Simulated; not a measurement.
Contact densities of Cs$_{2}$O against volume

```yaml
crystal:
  lattice:
    - [2.12800, 1.22860, 6.33000]
    - [-2.12800, 1.22860, 6.33000]
    - [0.00000, -2.45720, 6.33000]
  atoms:
    - { symbol: Cs, position: [0.25600, 0.25600, 0.25600] }
    - { symbol: Cs, position: [0.74400, 0.74400, 0.74400] }
    - { symbol: O, position: [0.00000, 0.00000, 0.00000] }
```

Atoms are numbered in the order listed.

Conventional cell: a = 4.256 Å, b = 4.256 Å, c = 18.990 Å, α = 90.00°, β = 90.00°, γ = 120.00°. Around Cs (atom 1) lie 3 O at 2.86 Å. O (atom 3) is surrounded by 6 Cs at 2.86 Å.

The cell is COD entry 9009127, as deposited and not checked against the literature; nothing was relaxed.

Spin–orbit coupling is left out, though it moves levels of the heavy atoms by tenths of an eV or more.

Level of theory: DFT, LDA, all-electron PAW with datasets made for the crystal, scalar-relativistic.

The runs use a Γ-centred 8×8×8 k mesh, Fermi–Dirac smearing of 0.03 eV, cutoff 220 eV (chosen by the program for this cell), no spin polarisation.

The contact density is the mean electron density over the nuclear volume; its changes follow the s electrons' response to bonding and compression. Changes below are taken from the unscaled cell, where it is 1.89292e+06 e/Å³ at Cs1, 2127.5 e/Å³ at O3.

The datasets are made afresh for each cell, so very small changes are uncertain. Scalar relativity leaves out the p1/2 density at heavy nuclei.

**Question.** Tabulate the changes with volume.

**Answer.** 
| V/V(cell) | P (GPa) | Δρ(0) Cs1 (e/Å³) | Δρ(0) O3 (e/Å³) |
| --- | --- | --- | --- |
| 0.9400 | -0.8 | 1.48 | -0.17 |
| 0.9600 | -1.3 | 0.93 | -0.12 |
| 0.9800 | -1.8 | 0.45 | -0.06 |
| 0.9900 | -2.0 | 0.20 | -0.03 |
| 1.0000 | -2.2 | 0.00 | 0.00 |
| 1.0100 | -2.3 | -0.23 | 0.03 |
| 1.0200 | -2.5 | -0.50 | 0.06 |
| 1.0400 | -2.8 | -1.10 | 0.12 |
| 1.0600 | -3.0 | -1.38 | 0.18 |

Run times: 9 timed runs behind this (inputs of 3 atoms) took 13 to 43 s of wall time each (median 28 s), on one thread of various Arm Neoverse and Intel Xeon processors. Launch command: `dft run input.yaml --threads 1 --pin off --max-ram 4096MiB --backend cpu --events-out ev --progress --plain --runs-dir out`. The hosts were shared, so the times are rough. The program was a development build.
